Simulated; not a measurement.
# Phonons of MnPd

Computed with an electronic-structure code (plane waves, PAW, 420 eV cutoff): PBEsol, scalar-relativistic, collinear spin, Gaussian smearing of 0.15 eV; PAW files: the program's generated set soft_2.

```
Mn Pd
1.0
     2.92115    0.00000    0.00000
     0.00000    2.92115    0.00000
     0.00000    0.00000    3.37528
Mn Pd
1 1
Direct
  0.00000 0.00000 0.00000
  0.50000 0.50000 0.50000
```

The chain of runs began from a cell as deposited in COD, expanded in volume. The relaxation kept the space group but changed the cell's proportions, one axis by 5 % at equal volume, so the results may not describe the measured structure.

Moments typed, the run going on from the state of an earlier one (μB, in the order of the atoms): 4.23, 0.0.

The spin moment ends at 4.37 μB for each cell as shown.

Force constants come from finite displacements in a 3×3×2 supercell (the unit cell's 12×12×10 k-mesh, folded to it); the long-range dipole term is not included. Points in reciprocal vectors of this cell: Γ = (0.000, 0.000, 0.000), X = (0.000, 0.500, 0.000), M = (0.500, 0.500, 0.000), Z = (0.000, 0.000, 0.500), R = (0.000, 0.500, 0.500), A = (0.500, 0.500, 0.500).

Task: Is the structure dynamically stable along this path, and where does the spectrum end?

Result: Yes: no branch is imaginary beyond numerical noise. The highest frequency is 262 cm⁻¹, at X. Points that don't fit the supercell are interpolated.

Frequencies at the named points (cm⁻¹, imaginary ones negative):
| point | ω (cm⁻¹) |
| --- | --- |
| Γ | 0 0 0 192 192 225 |
| X | 124 135 162 175 193 262 |
| M | 132 139 139 178 242 242 |
| Z | 110 110 134 168 168 237 |
| R | 54 87 118 157 232 251 |
| A | 130 168 168 194 231 231 |

Task: What does the harmonic approximation give for the vibrational free energy, entropy and heat capacity?

Result: Zero-point energy 30.4 meV/atom.
```tsv
T (K)	F_vib (meV/atom)	S (J/K per mole of atoms)	C_V (J/K per mole of atoms)
100	26.7	10.6	16.0
200	8.3	24.0	22.0
300	-21.7	33.3	23.6
400	-60.0	40.2	24.2
500	-104.6	45.6	24.4
600	-154.2	50.1	24.6
700	-208.2	53.9	24.7
800	-265.8	57.2	24.7
900	-326.6	60.1	24.8
1000	-390.3	62.7	24.8
```

The highest mode, 262 cm⁻¹, is worth 380 K. At 300 K the heat capacity has reached 95 % of the classical limit 3R = 24.9 J/K per mole of atoms: a mode at k_BT already holds 92 % of its classical share, and one at 1.5 k_BT 83 %.

The crystal is a metal or nearly so; low and unstable modes depend on mesh and smearing.

Cost: 14 min on 4 threads of Intel(R) Xeon(R) 6975P-C (Granite Rapids) (shared host), peak memory 5.9 GiB.

Site moments are of spin, integrated over atomic spheres. No antiparallel order was tried.
